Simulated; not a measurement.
# GeSe: ab initio molecular dynamics

The task, for GeSe: follow short trajectories in a supercell.

Method: DFT PBEsol, scalar-relativistic, plane waves, PAW.

## (1) The starting structure

The structure is cubic, space group Fm-3m (No. 225). The conventional cell has a = 5.617 Å, b = 5.617 Å, c = 5.617 Å, α = 90.00°, β = 90.00°, γ = 90.00°. Ge (site symmetry m-3m) has 6 Se at 2.81 Å as nearest neighbours. Around Se (site symmetry m-3m) lie 6 Ge at 2.81 Å.

As a file:

```xyz
2
Lattice="0.0000 2.8085 2.8085 2.8085 0.0000 2.8085 2.8085 2.8085 0.0000" Properties=species:S:1:pos:R:3 pbc="T T T"
Ge    0.0000    0.0000    0.0000
Se    2.8085    2.8085    2.8085
```

Source of the structure: the Materials Project (structure only).

## (2) Quick check of gap, pressure and forces

The input, input.yaml:

```yaml
crystal:
  lattice:
    - [0.0, 2.8084536552, 2.8084536552]
    - [2.8084536552, 0.0, 2.8084536552]
    - [2.8084536552, 2.8084536552, 0.0]
  atoms:
    - { symbol: Ge, position: [0.0, 0.0, 0.0] }
    - { symbol: Se, position: [0.5, 0.5, 0.5] }
basis:
  ecutwfc: 420
kpoints:
  mp_grid: { grid: [6, 6, 6] }
hamiltonian:
  xc: pbesol
scf:
  occupations: { method: gaussian, width: 0.1 }
output:
  forces: true
  stress: true
  eigenvalues: true
```

Launch:

```console
dft run input.yaml --threads 4 --pin off --max-ram 5120MiB --backend cpu --events-out ev --progress --plain --runs-dir out
```

The program printed, cut to the lines that bear on the results:

```text
Warning: RAYON_NUM_THREADS=4 ignored (pool sized by the plan → 4); use --threads N
[...]
Pseudopotentials: kind: paw
Pseudopotential: Ge, paw, valence charge 14, recommended cutoff 420 eV (normal), Ge.paw
Pseudopotential: Se, paw, valence charge 16, recommended cutoff 420 eV (normal), Se.paw
Functional definition: PBEsol
[...]
Crystal: 2 atoms, lattice volume = 44.303 Å³
Basis set: ecut = 420 eV, 893 PW (Γ), exchange–correlation on 54×54×54 points (8 copies of the dense FFT grid, shifted against one another)
Bands: 19, of which v1, the nominal top of the filled ones, is band 15 counted from 1 (14 counted from 0)
Symmetry: 48 space group operations
Space group: Fm-3m (ITA 225), of the structure as read, at distance tolerance 3.5e-5 Å
k-points: 16 of 216
[...]
SCF iter   1: F=—  HF=-9678.186615 eV  |F-HF|=—  |Δ(HF+E_count)|=         —  Δρ=1.57e-3  dr2=1.12e-3  ethr=1.77e-3  ⟨swp⟩=5.2  Hψ=1323  notcnv=0
[...]
SCF iter   6: F=-9678.185773 eV  HF=-9678.185773 eV  |F-HF|=4.53e-8  |Δ(HF+E_count)|=   2.39e-7  Δρ=8.21e-6  dr2=1.50e-8  ethr=3.33e-10  ⟨swp⟩=4.6  Hψ=1209  notcnv=0
[...]
SCF converged after 6 iterations
Free energy (F): -9678.185773 eV
[...]
E sigma→0 (E₀):  -9678.185379 eV
Entropy (-TS):   -0.000786 eV (-0.393 meV/atom)
Fermi energy:    9.595201 eV
[...]
--- Forces (eV/Å), atoms counted from 1 ---
  atom   1  Ge    -0.00000000    -0.00000000    -0.00000000
  atom   2  Se     0.00000000    -0.00000000    -0.00000000
[...]
--- Stress (GPa, compression-positive) ---
       -2.064225      -0.000000      -0.000000
       -0.000000      -2.064225       0.000000
        0.000000       0.000000      -2.064225
  P = ⅓ Tr σ = -2.0642 GPa (-20.642 kbar)
--- Band table (eV; the first three rows and the last of 16) ---
  k-point 0: bands = ["-38.5781", "-38.5781", "-38.5763", "-38.5763", "-38.5763", "-15.5894", "-15.5894", "-15.5865", "-15.5865", "-15.5865", "-5.3931", "4.0345", "7.2260", "7.2260", "7.2260", "13.6030", "13.6030", "13.6030", "15.4670"]
[...]
```

Wall time 1.2 s (4 threads of Arm Neoverse N1, shared host); peak memory 0.31 GiB.

The cell is taken as given, not relaxed at this level.

## (3) The perfect supercell on the trajectory's mesh

The input, input.yaml:

```yaml
crystal:
  lattice:
    - [-5.6169073104, -5.6169073104, 0.0]
    - [0.0, -5.6169073104, 5.6169073104]
    - [-5.6169073104, 0.0, 5.6169073104]
  atoms:
    - { symbol: Ge, position: [0.5, 0.0, 0.0] }
    - { symbol: Ge, position: [0.0, 0.0, 0.0] }
    - { symbol: Ge, position: [0.5, 0.5, 0.0] }
    - { symbol: Ge, position: [0.0, 0.5, 0.0] }
    - { symbol: Ge, position: [0.5, 0.0, 0.5] }
    - { symbol: Ge, position: [0.0, 0.0, 0.5] }
    - { symbol: Ge, position: [0.5, 0.5, 0.5] }
    - { symbol: Ge, position: [0.0, 0.5, 0.5] }
    - { symbol: Se, position: [0.75, 0.25, 0.25] }
    - { symbol: Se, position: [0.25, 0.25, 0.25] }
    - { symbol: Se, position: [0.75, 0.75, 0.25] }
    - { symbol: Se, position: [0.25, 0.75, 0.25] }
    - { symbol: Se, position: [0.75, 0.25, 0.75] }
    - { symbol: Se, position: [0.25, 0.25, 0.75] }
    - { symbol: Se, position: [0.75, 0.75, 0.75] }
    - { symbol: Se, position: [0.25, 0.75, 0.75] }
  symmetry: { detect: false }
basis:
  ecutwfc: 420
kpoints:
  mp_grid: { grid: [2, 2, 2], shift: [0.5, 0.5, 0.5] }
hamiltonian:
  xc: pbesol
scf:
  occupations: { method: gaussian, width: 0.1 }
output:
  forces: true
  stress: true
  eigenvalues: true
```

Launch:

```console
dft run input.yaml --threads 4 --pin off --max-ram 5120MiB --backend cpu --events-out ev --progress --plain --runs-dir out
```

The program printed, cut to the lines that bear on the results:

```text
Warning: RAYON_NUM_THREADS=4 ignored (pool sized by the plan → 4); use --threads N
[...]
[... 4 set-up lines as earlier in the session ...]
[...]
Crystal: 16 atoms, lattice volume = 354.423 Å³
Basis set: ecut = 420 eV, 6879 PW (Γ), exchange–correlation on 108×108×108 points (8 copies of the dense FFT grid, shifted against one another)
Bands: 144, of which v1, the nominal top of the filled ones, is band 120 counted from 1 (119 counted from 0)
Symmetry: 1 space group operations
k-points: 4 of 8 (time reversal used)
[...]
SCF iter   1: F=—  HF=-77425.460347 eV  |F-HF|=—  |Δ(HF+E_count)|=         —  Δρ=2.03e-3  dr2=1.54e-2  ethr=1.77e-3  ⟨swp⟩=5.2  Hψ=1906  notcnv=0  defer=6
[...]
SCF iter   7: F=-77425.449356 eV  HF=-77425.449356 eV  |F-HF|=2.01e-8  |Δ(HF+E_count)|=   7.57e-7  Δρ=2.40e-6  dr2=2.02e-8  ethr=4.17e-11  ⟨swp⟩=6.0  Hψ=2358  notcnv=0
[...]
SCF converged after 7 iterations
Free energy (F): -77425.449356 eV
[...]
E sigma→0 (E₀):  -77425.449356 eV
Fermi energy:    9.698035 eV
[...]
--- Forces (eV/Å), atoms counted from 1 ---
  atom   1  Ge    -0.00000089     0.00000087     0.00000038
  atom   2  Ge    -0.00000070     0.00000096    -0.00000026
  atom   3  Ge     0.00000037     0.00000033     0.00000081
  atom   4  Ge    -0.00000015    -0.00000013     0.00000076
  atom   5  Ge     0.00000021     0.00000011    -0.00000073
  atom   6  Ge    -0.00000040    -0.00000037    -0.00000074
  atom   7  Ge     0.00000081    -0.00000103     0.00000027
  atom   8  Ge     0.00000089    -0.00000085    -0.00000033
[...]
--- Stress (GPa, compression-positive) ---
       -1.529422      -0.082723       0.082723
       -0.082723      -1.529422       0.082723
        0.082723       0.082723      -1.529421
  P = ⅓ Tr σ = -1.5294 GPa (-15.294 kbar)
--- Band table (eV) ---
[...]
```

It took 10 s on 4 threads of Arm Neoverse N1, shared host; peak memory 1.1 GiB.

## (4) The perfect supercell under the smearing of the next run

Changes to input.yaml since step 3:

```diff
@@ -22,3 +22,2 @@
     - { symbol: Se, position: [0.25, 0.75, 0.75] }
-  symmetry: { detect: false }
 basis:
@@ -30,3 +29,3 @@
 scf:
-  occupations: { method: gaussian, width: 0.1 }
+  occupations: { method: fermi_dirac, width: 0.05 }
 output:
```

Launch:

```console
dft run input.yaml --threads 4 --pin off --max-ram 5120MiB --backend cpu --events-out ev --progress --plain --runs-dir out
```

The program printed, cut to the lines that bear on the results:

```text
[...]
SCF converged after 7 iterations
Free energy (F): -77425.449362 eV
[...]
E sigma→0 (E₀):  -77425.449326 eV
Entropy (-TS):   -0.000073 eV (-0.005 meV/atom)
Fermi energy:    9.698051 eV
[...]
--- Forces (eV/Å), atoms counted from 1 ---
  atom   1  Ge    -0.00000000    -0.00000000    -0.00000000
  atom   2  Ge    -0.00000000    -0.00000000     0.00000000
  atom   3  Ge    -0.00000000    -0.00000000     0.00000000
  atom   4  Ge    -0.00000000    -0.00000000     0.00000000
  atom   5  Ge    -0.00000000    -0.00000000    -0.00000000
  atom   6  Ge    -0.00000000    -0.00000000     0.00000000
  atom   7  Ge    -0.00000000     0.00000000    -0.00000000
  atom   8  Ge    -0.00000000    -0.00000000    -0.00000000
[...]
--- Stress (GPa, compression-positive) ---
       -1.529423      -0.082729       0.082729
       -0.082729      -1.529423       0.082729
        0.082729       0.082729      -1.529423
  P = ⅓ Tr σ = -1.5294 GPa (-15.294 kbar)
--- Band table (eV) ---
[...]
```

It took 3.1 s on 4 threads of Arm Neoverse N1, shared host; peak memory 0.79 GiB.

## (5) Dynamics at 200 K

20 steps of 6 fs with a Langevin thermostat, velocities drawn for 200 K, at 1.00 times the reference volume.

Changes to input.yaml since step 4:

```diff
@@ -30,2 +30,4 @@
   occupations: { method: fermi_dirac, width: 0.05 }
+  lower_state_search: "off"
+  convergence: { dr2_threshold: 1.0e-07 }
 output:
@@ -33,2 +35,9 @@
   stress: true
-  eigenvalues: true
+md:
+  timestep: 6.0
+  n_steps: 20
+  ensemble: nvt_langevin
+  temperature: 200.0
+  initial_velocities: maxwell_boltzmann
+  seed: 73413
+  friction: 0.02
```

Launch:

```console
dft run input.yaml --threads 4 --pin off --max-ram 5120MiB --backend cpu --events-out ev --progress --plain --runs-dir out
```

The program printed, cut to the lines that bear on the results:

```text
Warning: md: disabling space-group detection — thermal motion breaks the input geometry's symmetry, so no spatial operation reduces the k-mesh or symmetrises the density; time reversal is kept, so that k and −k are solved as one point where they differ and the mesh holds both, and exact [...]
Warning: output.stress: scf.convergence.dr2_threshold = 1e-7 eV (the SCF's general default) is looser than the 1.6e-9 eV advised for a printed stress (1e-10 eV for each atom of the cell: 16). What an SCF threshold leaves in a stress goes as its square root, and in the free energy as the [...]
Warning: RAYON_NUM_THREADS=4 ignored (pool sized by the plan → 4); use --threads N
[...]
[... 4 set-up lines as earlier in the session ...]
[...]
Crystal: 16 atoms, lattice volume = 354.423 Å³
Basis set: ecut = 420 eV, 6879 PW (Γ), exchange–correlation on 108×108×108 points (8 copies of the dense FFT grid, shifted against one another)
Bands: 144, of which v1, the nominal top of the filled ones, is band 120 counted from 1 (119 counted from 0)
[... 1 set-up line as earlier in the session ...]
k-points: 4 of 8 (time reversal used)
[...]
SCF iter   1: F=—  HF=-77425.460306 eV  |F-HF|=—  |Δ(HF+E_count)|=         —  Δρ=2.03e-3  dr2=1.52e-2  ethr=1.77e-3  ⟨swp⟩=5.8  Hψ=1960  notcnv=0  defer=6
[...]
md step     0: t =     0.00 fs  T =   187.5 K  F+E_penalty+E_count = -77425.44936212 eV  E_kin = 0.387780 eV  P_inst = -1.4126 GPa  (7 SCF iters)
[...]
md step     6: t =    36.00 fs  T =   201.5 K  F+E_penalty+E_count = -77425.34338729 eV  E_kin = 0.416780 eV  P_inst = -1.1464 GPa  (5 SCF iters)
[...]
md step     7: t =    42.00 fs  T =   210.0 K  F+E_penalty+E_count = -77425.32020621 eV  E_kin = 0.434321 eV  P_inst = -1.0582 GPa  (5 SCF iters)
[...]
SCF iter   5: F=-77425.298459 eV  HF=-77425.298459 eV  |F-HF|=4.98e-8  |Δ(HF+E_count)|=   7.54e-8  Δρ=3.15e-6  dr2=5.77e-8  ethr=4.17e-11  ⟨swp⟩=4.0  Hψ=1986  notcnv=0
```

## (6) More of the same log: dynamics (nvt_langevin) at 200 K, volume x 1.0

Output, continued, cut to the lines that bear on the results:

```text
[...]
md step     8: t =    48.00 fs  T =   173.7 K  F+E_penalty+E_count = -77425.29845858 eV  E_kin = 0.359340 eV  P_inst = -0.9910 GPa  (5 SCF iters)
[...]
md step    11: t =    66.00 fs  T =   237.8 K  F+E_penalty+E_count = -77425.24953728 eV  E_kin = 0.491764 eV  P_inst = -0.6240 GPa  (5 SCF iters)
[...]
md step    14: t =    84.00 fs  T =   220.6 K  F+E_penalty+E_count = -77425.20055717 eV  E_kin = 0.456158 eV  P_inst = -0.2925 GPa  (5 SCF iters)
[...]
md step    17: t =   102.00 fs  T =   174.9 K  F+E_penalty+E_count = -77425.13425023 eV  E_kin = 0.361740 eV  P_inst = -0.0472 GPa  (5 SCF iters)
[...]
md step    19: t =   114.00 fs  T =   202.0 K  F+E_penalty+E_count = -77425.09972438 eV  E_kin = 0.417689 eV  P_inst = 0.0125 GPa  (5 SCF iters)
[...]
md step    20: t =   120.00 fs  T =   220.3 K  F+E_penalty+E_count = -77425.08286710 eV  E_kin = 0.455625 eV  P_inst = 0.0406 GPa  (6 SCF iters)
SCF converged after 6 iterations
Free energy (F): -77425.082867 eV
[...]
E sigma→0 (E₀):  -77425.082831 eV
Entropy (-TS):   -0.000072 eV (-0.004 meV/atom)
Fermi energy:    9.700465 eV
[...]
```

## (7) More of the same log: dynamics (nvt_langevin) at 200 K, volume x 1.0

The log, continued, cut to the lines that bear on the results:

```text
[...]
--- Forces (eV/Å), atoms counted from 1 ---
  atom   1  Ge     0.20828013    -0.41904352     0.08888272
  atom   2  Ge     0.14288814    -0.11986568     0.58190951
  atom   3  Ge    -0.69379913    -0.37530061    -0.16445349
  atom   4  Ge    -0.02998164     0.14252666     0.26838333
  atom   5  Ge    -0.05512780    -0.13999869    -0.50636970
  atom   6  Ge     0.25219153     0.25108701    -0.07346634
  atom   7  Ge     0.07719735    -0.06126754    -0.29957558
  atom   8  Ge    -0.40082936    -0.16482161     0.24174953
[...]
--- Stress (GPa, compression-positive) ---
       -0.160812      -0.002873      -0.255664
       -0.002873      -0.082121      -0.086670
       -0.255663      -0.086670      -0.047189
  P = ⅓ Tr σ = -0.0967 GPa (-0.967 kbar)
--- MD trajectory: 20 steps, t = 0.0 → 120.0 fs ---
  final state: T = 220.3 K   F+E_penalty+E_count = -77425.08286710 eV   E_kin = 0.455625 eV
```

Wall time 3.6 min (4 threads of Arm Neoverse N1, shared host); peak memory 1.3 GiB.

## (8) Traces and frames

Step by step (energy changes from step 0; pressure with its kinetic part):

```csv
time (fs),T (K),potential (meV/atom),pressure (GPa)
0.0,188,0.0,-1.4
6.0,209,0.3,-1.4
12.0,218,1.2,-1.4
18.0,178,2.6,-1.3
24.0,180,4.0,-1.3
30.0,203,5.2,-1.2
36.0,202,6.6,-1.1
42.0,210,8.1,-1.1
48.0,174,9.4,-1.0
54.0,170,10.6,-0.9
60.0,215,11.5,-0.8
66.0,238,12.5,-0.6
72.0,180,13.4,-0.6
78.0,181,14.3,-0.4
84.0,221,15.6,-0.3
90.0,211,16.9,-0.2
96.0,176,18.4,-0.1
102.0,175,19.7,0.0
108.0,180,20.7,0.0
114.0,202,21.9,0.0
120.0,220,22.9,0.0
```

Positions and forces at chosen times:

```xyz
16
Lattice="-5.617 -5.617 0.000 0.000 -5.617 5.617 -5.617 0.000 5.617" Properties=species:S:1:pos:R:3:forces:R:3 pbc="T T T" time_fs=78.0 T_K=181
Ge   -3.001   -2.677   -0.058    0.145   -0.213    0.077
Ge   -0.150   -0.023   -0.001    0.214   -0.012    0.372
Ge   -2.650   -5.544    2.985   -0.562   -0.254   -0.235
Ge   -0.027   -2.754    2.855   -0.115   -0.172    0.176
Ge   -5.729   -2.939    2.988   -0.042    0.032   -0.107
Ge   -2.852   -0.061    2.850    0.129    0.180    0.213
Ge   -5.750   -5.612    5.702   -0.040   -0.123   -0.080
Ge   -2.844   -2.653    5.540   -0.233   -0.315    0.175
Se   -5.441   -5.600    2.791   -0.232    0.132   -0.083
Se   -2.863   -2.725    2.769    0.313   -0.204    0.037
Se   -5.665   -8.433    5.613    0.176    0.234   -0.119
Se   -2.773   -5.681    5.629   -0.050    0.243   -0.247
Se   -8.415   -5.732    5.541    0.183    0.649    0.059
Se   -5.622   -2.764    5.675    0.042   -0.107   -0.367
Se   -8.450   -8.365    8.396    0.233    0.050    0.069
Se   -5.502   -5.534    8.386   -0.161   -0.119    0.060
16
Lattice="-5.617 -5.617 0.000 0.000 -5.617 5.617 -5.617 0.000 5.617" Properties=species:S:1:pos:R:3:forces:R:3 pbc="T T T" time_fs=120.0 T_K=220
Ge   -3.027   -2.637   -0.070    0.208   -0.419    0.089
Ge   -0.139   -0.047    0.030    0.143   -0.120    0.582
Ge   -2.655   -5.541    3.028   -0.694   -0.375   -0.164
Ge   -0.092   -2.876    2.860   -0.030    0.143    0.268
Ge   -5.782   -3.019    3.099   -0.055   -0.140   -0.506
Ge   -2.860   -0.084    2.936    0.252    0.251   -0.073
Ge   -5.748   -5.685    5.824    0.077   -0.061   -0.300
Ge   -2.785   -2.642    5.527   -0.401   -0.165    0.242
Se   -5.335   -5.649    2.736   -0.462    0.243    0.103
Se   -2.867   -2.715    2.700    0.375   -0.296    0.325
Se   -5.643   -8.407    5.716    0.103    0.165   -0.541
Se   -2.784   -5.698    5.662    0.154    0.612   -0.408
Se   -8.372   -5.644    5.522    0.069    0.146    0.271
Se   -5.591   -2.762    5.633    0.089   -0.033    0.157
Se   -8.473   -8.397    8.394    0.387    0.200   -0.030
Se   -5.459   -5.557    8.426   -0.216   -0.150   -0.014
```

Pair distribution functions g(r) over the second half, up to half the cell's height:

```csv
r (Å),Ge-Se
2.45,0.0
2.55,1.4
2.65,5.7
2.75,6.6
2.85,7.6
2.95,2.3
3.05,2.7
3.15,0.6
```

## (9) Results

| quantity | value |
| --- | --- |
| mean temperature, second half (200 K run) | 200 K, spread 21 K |
| mean pressure, second half (200 K run) | -0.3 GPa |
| mean potential energy above the perfect cell (200 K run) | 17 meV/atom |
| mean square move, first to last frame (200 K run) | Ge 0.05, Se 0.03 Å² |

In words: Over the second half of the 200 K run the temperature averages 200 K, with a standard deviation of 21 K. Among the stored frames no atom gets farther than 0.4 Å from its first place (drift of the whole removed), against a shortest distance of 2.81 Å, so within this short run the atoms stay near their sites. The time step is on the long side for these atoms. A harmonic crystal at 200 K would hold 24 meV/atom of potential energy; the run holds 17. The trajectories are far too short for converged averages.
